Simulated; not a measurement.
An input (plane waves, PAW) for LuAl₂Ge₂ that has something wrong with it:

```yaml
crystal:
  lattice:
    - [4.279317446219, 0.0, 0.0]
    - [-2.139658723109, 3.705997619284, 0.0]
    - [0.0, 0.0, 6.4351152697]
  atoms:
    - { symbol: Lu, position: [0.0, 0.0, 0.0] }
    - { symbol: Al, position: [0.3333333333333, 0.6666666666667, 0.6506793148] }
    - { symbol: Al, position: [0.6666666666667, 0.3333333333333, 0.3493206852] }
    - { symbol: Ge, position: [0.3333333333333, 0.6666666666667, 0.2512605523] }
    - { symbol: Ge, position: [0.6666666666667, 0.3333333333333, 0.7487394477] }
basis:
  ecutwfc: 420
  ecutrho_ratio: 4
kpoints:
  mp_grid: { grid: [8, 8, 6] }
hamiltonian:
  xc: pbe
scf:
  max_iter: 60
output:
  forces: true
  stress: true
magnetization:
  noncollinear: true
  spin_orbit: true
```

Launched as:
```sh
dft run input.yaml --threads 4 --pin off --max-ram 8192MiB --backend cpu --events-out ev --progress --plain --runs-dir out
```

Task: What is wrong with it?

Result: No occupation method. Against the sound input: scf.occupations: {"method": "gaussian", "width": 0.05} → null (the cap on iterations is only a precaution).

What the program printed:

```
Error: YAML parse error: `scf.occupations.method` is required: fixed only where the cell keeps a band gap throughout the run, explicit beside scf.occupations.values (under evaluate: without them), else a smearing such as fermi_dirac (scf.occupations.width is optional; its entry in the input reference gives the default)
```

The input was refused before any iteration. Cost: 0.02 s on 4 threads of Intel(R) Xeon(R) 6975P-C (Granite Rapids), on a shared host, peak memory 0.03 GiB. The run before the change (PBE with spin–orbit coupling, 420 eV, 8×8×6 mesh) gave:

```tsv
run	P (GPa)	gap on the mesh (eV)	cell moment (μB)	largest force component (eV/Å)
sound	0.0	metal	0.00 (no moment typed)	0.002
```

The chain of runs began from a cell as deposited in COD, expanded in volume.
